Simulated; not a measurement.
FeSe2 (Pnnm) from a database of computed structures, relaxed with r2SCAN. Space group Pnnm (No. 58), orthorhombic; conventional cell a = 4.783 Å, b = 5.759 Å, c = 3.583 Å, 16.45 Å³ an atom. Fe is surrounded by 6 Se at 2.36–2.38 Å; Se is surrounded by 3 Fe at 2.36–2.38 Å and 1 Se at 2.53 Å.

```
CELL_PARAMETERS angstrom
4.78256 0.00000 0.00000
0.00000 5.75935 0.00000
0.00000 0.00000 3.58294
ATOMIC_POSITIONS crystal
Fe 0.00000 0.00000 0.00000
Fe 0.50000 0.50000 0.50000
Se 0.21340 0.36973 0.00000
Se 0.78660 0.63027 0.00000
Se 0.71340 0.13027 0.50000
Se 0.28660 0.86973 0.50000
```

5 runs of the program on this cell differ in the functional (and in the settings that go with it). Levels are in eV from each run's valence top; v1 is the last filled band, c1 the first empty one.

Run A, mean stress -7.9 GPa (compression positive):

| point | v2 | v1 | c1 | c2 |
| --- | --- | --- | --- | --- |
| Γ | -0.86 | -0.53 | 0.77 | 1.10 |
| X | -0.22 | -0.22 | 1.32 | 1.32 |
| S | -0.96 | -0.96 | 0.73 | 0.73 |
| Y | -0.42 | -0.42 | 0.65 | 0.65 |

Run B, mean stress -0.4 GPa (compression positive):

| point | v2 | v1 | c1 | c2 |
| --- | --- | --- | --- | --- |
| Γ | -0.66 | -0.63 | 2.82 | 3.13 |
| X | -0.28 | -0.28 | 2.96 | 2.96 |
| S | -1.02 | -1.02 | 2.84 | 2.84 |
| Y | -0.89 | -0.89 | 2.38 | 2.38 |

Run C, mean stress +0.8 GPa (compression positive):

| point | v2 | v1 | c1 | c2 |
| --- | --- | --- | --- | --- |
| Γ | -0.72 | -0.64 | 3.00 | 3.64 |
| X | -0.27 | -0.27 | 3.15 | 3.15 |
| S | -0.98 | -0.98 | 3.18 | 3.18 |
| Y | -0.98 | -0.98 | 2.62 | 2.62 |

Run D, mean stress -0.5 GPa (compression positive):

| point | v2 | v1 | c1 | c2 |
| --- | --- | --- | --- | --- |
| Γ | -0.65 | -0.60 | 2.12 | 2.40 |
| X | -0.26 | -0.26 | 2.27 | 2.27 |
| S | -1.03 | -1.03 | 2.13 | 2.13 |
| Y | -0.85 | -0.85 | 1.69 | 1.69 |

Run E, mean stress +1.4 GPa (compression positive):

| point | v2 | v1 | c1 | c2 |
| --- | --- | --- | --- | --- |
| Γ | -0.84 | -0.47 | 0.85 | 1.15 |
| X | -0.21 | -0.21 | 1.38 | 1.38 |
| S | -0.93 | -0.93 | 0.82 | 0.82 |
| Y | -0.41 | -0.41 | 0.72 | 0.72 |

**Question.** Match the runs to LDA, PBE, HSE06, PBE0, r2SCAN0.

**Answer.** A is LDA, B is PBE0, C is r2SCAN0, D is HSE06, E is PBE. In order of the gap: LDA 0.21, PBE 0.35, HSE06 1.69, PBE0 2.38, r2SCAN0 2.58 eV.

The values are computed, spin-unpolarised, and not measurements.

Spin-orbit coupling is left out.

The program warns that its thresholds are loose for a hybrid's stress.

The meshes of the hybrids are coarse, so their gaps aren't converged to the digits shown.

Wall-clock times with 6 atoms in the input: LDA single point, 7 s on 2 threads; PBE band structure, 11 s on 2 threads; PBE relaxation, 25 s on 2 threads; r2SCAN relaxation, 54 s on 2 threads; HSE06 single point, 1.9 min on one NVIDIA H100 GPU, with 2 threads; PBE0 single point, 2.7 min on one NVIDIA H100 GPU, with 2 threads; r2SCAN0 single point, 3.8 min on one NVIDIA H100 GPU, with 2 threads. They ran on 2 threads of AMD EPYC 7R13 (Zen 3), plus one NVIDIA H100 GPU for 3 of the runs. Each time covers all that its run computed. The hosts were shared, and the program was a development build.
